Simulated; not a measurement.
A plane-wave DFT run (scalar-relativistic PAW potentials unless the input names others): input and command.

```yaml
crystal:
  lattice:
    - [4.3837935973, 0.0, 0.0]
    - [-2.1918967987, 3.7964766202, 0.0]
    - [0.0, 0.0, 7.1529442853]
  atoms:
    - { symbol: Cd, position: [0.6666666667, 0.3333333333, -0.0003824326] }
    - { symbol: Cd, position: [0.3333333333, 0.6666666667, 0.4996175674] }
    - { symbol: Se, position: [0.6666666667, 0.3333333333, 0.3753824326] }
    - { symbol: Se, position: [0.3333333333, 0.6666666667, 0.8753824326] }
basis:
  ecutwfc: "50 eV"
kpoints:
  mp_grid: { grid: [12, 12, 6] }
hamiltonian:
  xc: pbe
scf:
  occupations: { method: gaussian, width: 0.02 }
  max_iter: 50
output:
  forces: true
  eigenvalues: true
  stress: true
```

```bash
dft run input.yaml --threads 4 --pin off --max-ram 9216MiB --backend cpu --events-out ev --progress --plain --runs-dir out
```

Abridged log:
```
Basis set: ecut = 50 eV, 99 PW (Γ), exchange–correlation on 24×24×36 points (8 copies of the dense FFT grid, shifted against one another)
Bands: 44, of which v1, the nominal top of the filled ones, is band 36 counted from 1 (35 counted from 0)
Symmetry: 12 space group operations
k-points: 76 of 864 (time reversal used)
SCF iter   1: F=—  HF=-25336.204697 eV  |F-HF|=—  |Δ(HF+E_count)|=         —  Δρ=1.91e0  dr2=3.69e3  ethr=1.77e-3  ⟨swp⟩=1.0  Hψ=7315  notcnv=0
SCF iter   2: F=—  HF=-22018.676281 eV  |F-HF|=—  |Δ(HF+E_count)|=    3.32e3  Δρ=1.78e-1  dr2=6.22e1  ethr=1.77e-3  ⟨swp⟩=5.7  Hψ=15766  notcnv=0  defer=232
SCF iter   3: F=—  HF=-21980.990934 eV  |F-HF|=—  |Δ(HF+E_count)|=    3.77e1  Δρ=2.61e-2  dr2=1.68e0  ethr=1.77e-3  ⟨swp⟩=4.8  Hψ=8482  notcnv=0  defer=227
SCF iter   4: F=—  HF=-21980.057248 eV  |F-HF|=—  |Δ(HF+E_count)|=   9.34e-1  Δρ=6.42e-3  dr2=8.54e-2  ethr=1.77e-3  ⟨swp⟩=2.6  Hψ=5601  notcnv=0  defer=169
automatic band count: iteration 4 solves 43 bands in place of 44: the levels show a gap, and the empty bands left out lie too high to hold charge; the band table lists the bands solved (type scf.n_extra_bands for more)
SCF iter   5: F=—  HF=-21980.022595 eV  |F-HF|=—  |Δ(HF+E_count)|=   3.47e-2  Δρ=1.42e-3  dr2=5.57e-3  ethr=1.19e-4  ⟨swp⟩=1.0  Hψ=7315  notcnv=0
automatic band count: iteration 5 solves 44 bands in place of 43: the levels no longer show a gap clear of their residuals, so the SCF keeps every band
SCF iter   6: F=—  HF=-21980.020181 eV  |F-HF|=—  |Δ(HF+E_count)|=   2.41e-3  Δρ=1.91e-4  dr2=8.73e-5  ethr=7.74e-6  ⟨swp⟩=2.0  Hψ=4611  notcnv=0  defer=36
SCF iter   7: F=—  HF=-21979.965958 eV  |F-HF|=—  |Δ(HF+E_count)|=   5.42e-2  Δρ=7.27e-5  dr2=9.84e-6  ethr=1.21e-7  ⟨swp⟩=2.0  Hψ=5760  notcnv=0  defer=36
SCF iter   8: F=—  HF=-21979.965955 eV  |F-HF|=—  |Δ(HF+E_count)|=   3.39e-6  Δρ=1.51e-5  dr2=2.47e-7  ethr=1.37e-8  ⟨swp⟩=2.2  Hψ=4356  notcnv=0  defer=36
SCF iter   9: F=-21979.965955 eV  HF=-21979.965955 eV  |F-HF|=1.46e-9  |Δ(HF+E_count)|=   4.36e-8  Δρ=2.36e-6  dr2=7.94e-9  ethr=1.39e-10  ⟨swp⟩=7.6  Hψ=10912  notcnv=0
SCF 1 converged in 9 iterations: F = -21979.965955 eV  dr2 = 7.94e-9
SCF converged after 9 iterations
Free energy (F): -21979.965955 eV
Harris-Foulkes:  -21979.965955 eV  (|F-HF|=1.46e-9)
Internal energy: -21979.965179 eV  (E = F + TS)
E sigma→0 (E₀):  -21979.965567 eV
Entropy (-TS):   -0.000775 eV (-0.194 meV/atom)
Fermi energy:    15.031316 eV
--- Forces (eV/Å), atoms counted from 1 ---
  atom   1  Cd     0.00000000     0.00000000    -2.98885567
  atom   2  Cd     0.00000000     0.00000000    -2.98885567
  atom   3  Se     0.00000000     0.00000000     2.98159703
  atom   4  Se     0.00000000     0.00000000     2.98159703
--- Stress (GPa, compression-positive) ---
     -625.523763       0.000000       0.000000
        0.000000    -625.523763       0.000000
        0.000000       0.000000    -561.724405
  P = ⅓ Tr σ = -604.2573 GPa (-6042.573 kbar)
```

What is wrong with this input?

The fault is a cutoff far too low (basis.ecutwfc: 420 → "50 eV", the first being the value of the sound run). Setting it back cures it. The log, from which this was withheld above, says: «Warning: basis.ecutwfc = 50 eV is below the records' recommended 420 eV, and the density's cutoff is lower with it unless basis.ecutrho_ratio is high enough to keep the records' density cutoff: compare with a run at a higher cutoff» The run converged all the same, with an energy at zero smearing 1367.4 eV/atom above the reference's, pressure -604.26 GPa, largest force 2.989 eV/Å, no gap on the mesh, so convergence alone doesn't show that an input is right. A reference run on usual settings, whose relaxation ended at this geometry, converged, and the end of its own relaxation has pressure -0.01 GPa, largest force 0.002 eV/Å, gap on the mesh 0.54 eV.

Time: 1.4 s on 4 threads of Arm Neoverse V1 (shared host), peak memory 0.32 GiB.